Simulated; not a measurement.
**YTe: further runs on the relaxed cell**

An exercise on one series of results from a longer session: the logs are not shown, and one member is left open.

The COD entry's cell or inner coordinates are ideal or old and differ from later refinements, so a difference from it is no clean test against experiment.

Method: DFT PBE, scalar-relativistic, plane waves, PAW.

1 further run of the same task is left out (set aside as unsound or not needed).

### Starting point

The structure is cubic, space group Fm-3m (No. 225). The conventional cell has a = 6.168 Å, b = 6.168 Å, c = 6.168 Å, α = 90.00°, β = 90.00°, γ = 90.00°. Y (site symmetry m-3m) is surrounded by 6 Te at 3.08 Å. Te (site symmetry m-3m) has 6 Y at 3.08 Å as nearest neighbours.

Structure file:

```cif
data_structure
_symmetry_space_group_name_H-M 'Fm-3m'
_symmetry_Int_Tables_number 225
_cell_length_a 6.1678
_cell_length_b 6.1678
_cell_length_c 6.1678
_cell_angle_alpha 90.000
_cell_angle_beta 90.000
_cell_angle_gamma 90.000
_cell_volume 234.64
loop_
_atom_site_label
_atom_site_type_symbol
_atom_site_symmetry_multiplicity
_atom_site_Wyckoff_symbol
_atom_site_fract_x
_atom_site_fract_y
_atom_site_fract_z
_atom_site_occupancy
Y1 Y 4 b 0.50000 0.00000 0.00000 1
Te1 Te 4 a 0.00000 0.00000 0.00000 1
```

It is the result of an earlier relaxation at this level (volume 29.33 Å³/atom; gap on the mesh: none (metal)).

Set-up of the first run:

The input, input.yaml:

```yaml
crystal:
  lattice:
    - [0.0, 3.083918866, 3.083918866]
    - [3.083918866, 0.0, 3.083918866]
    - [3.083918866, 3.083918866, 0.0]
  atoms:
    - { symbol: "Y", position: [0.5, 0.5, 0.5] }
    - { symbol: Te, position: [0.0, 0.0, 0.0] }
basis:
  ecutwfc: 420
kpoints:
  mp_grid: { grid: [12, 12, 12] }
  band_path:
    path:
      - [[0.0, 0.0, 0.0], [0.5, 0.0, 0.5], [0.625, 0.25, 0.625]]
      - [[0.375, 0.375, 0.75], [0.0, 0.0, 0.0], [0.5, 0.5, 0.5], [0.5, 0.25, 0.75], [0.5, 0.0, 0.5]]
    npoints: 14
hamiltonian:
  xc: pbe
scf:
  occupations: { method: gaussian, width: 0.1 }
  n_extra_bands: 6
output:
  forces: true
  stress: true
  eigenvalues: true
  populations: true
  dos: { projected: true, de: 0.02, nscf_kmesh: { grid: [18, 18, 18] } }
  bader: true
  write_density: true
  write_potential: true
  elf: true
  volumetric_format: npy
```

Command:

```bash
$ dft run input.yaml --threads 1 --pin off --max-ram 2560MiB --backend cpu --events-out ev --progress --plain --runs-dir out
```

Among the steps run: Electronic structure at the relaxed geometry; The cell as listed, for comparison; The cell scaled to 0.97 of its volume; The cell scaled to 1.03 of its volume; Volume × 0.94; The cell scaled to 1.06 of its volume; Point at V/V0 = 0.91; Volume × 1.10; Volume × 0.88.

One of the session's tables, all rows but one given; the rest of the session is left out.

It belongs to the step «Equation of state». 

```
volume (Å³/atom)  energy above the lowest point (meV/atom)  pressure (GPa)
          25.810                                     102.7           10.48
          26.690                                         ?               ?
          27.570                                      22.9            4.41
          28.450                                       5.4            2.03
          29.330                                       0.0            0.01
          30.210                                       4.9           -1.71
          31.090                                      18.5           -3.17
          32.263                                      47.9           -4.79
```

Q: Estimate the row for volume (Å³/atom) = 26.690 from the others.

Worked estimate for «energy above the lowest point (meV/atom)». A straight line through the neighbours (25.810, 102.7) and (27.570, 22.9) gives 102.7 + (22.9 − 102.7) × (26.690 − 25.810) / (27.570 − 25.810) = 62.8; a parabola fitted to 3 rows on both sides gives 55.3.

As computed: energy above the lowest point (meV/atom): 54.5; pressure (GPa): 7.20. In «energy above the lowest point (meV/atom)» the line misses by +8.3 and the parabola by +0.8.

Wall time of the runs with 2 atoms in the input, where recorded: PBE single point (9 runs), 3.6 to 19 s each; PBE cell relaxation, 20 s. They ran on one thread of Arm Neoverse V2 (where recorded). Each time covers all that its run computed. Some hosts were shared, so the times are rough. The program was a development build.
